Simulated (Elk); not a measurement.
Ga: equation of state with PBE

Ga:

```xyz
1
Lattice="-1.3844 1.3844 2.3112 1.3844 -1.3844 2.3112 1.3844 1.3844 -2.3112" Properties=species:S:1:pos:R:3 pbc="T T T"
Ga    0.0000    0.0000    0.0000
```

This isn't the form of Ga at room conditions, which is orthorhombic.

```json
{
  "Program": "Elk 11.2.3 (patched build)",
  "Task": "equation of state",
  "Functional": "PBE",
  "Potentials or basis": "APW+lo with extra local orbitals",
  "rgkmax": "8",
  "k mesh": "13 × 13 × 13",
  "Occupations": "fermi-dirac, width 0.05 eV",
  "Spin": "no spin polarisation"
}
```

```
Equilibrium volume                        : 18.78 Å³/atom (rough: see the caveat)
Bulk modulus at fixed shape and positions : 49 GPa (rough)
```

Energy against volume, from the lowest point:
| volume (Å³/atom) | energy (meV/atom) |
| --- | --- |
| 16.655 | 47.59 |
| 17.010 | 31.48 |
| 17.364 | 19.35 |
| 17.718 | 10.36 |
| 18.073 | 4.34 |
| 18.427 | 1.13 |
| 18.781 | 0.00 |

All runs of the series together: 92 s on 4 threads of Intel(R) Xeon(R) Platinum 8488C (Sapphire Rapids), with other jobs on the host.

Caveat: the basis is too light for moduli; the minimum lies near or beyond the end of the volumes run; the cell was scaled at fixed shape and fractional positions, which overstates the stiffness of a crystal with free parameters, most of all of layers and chains.
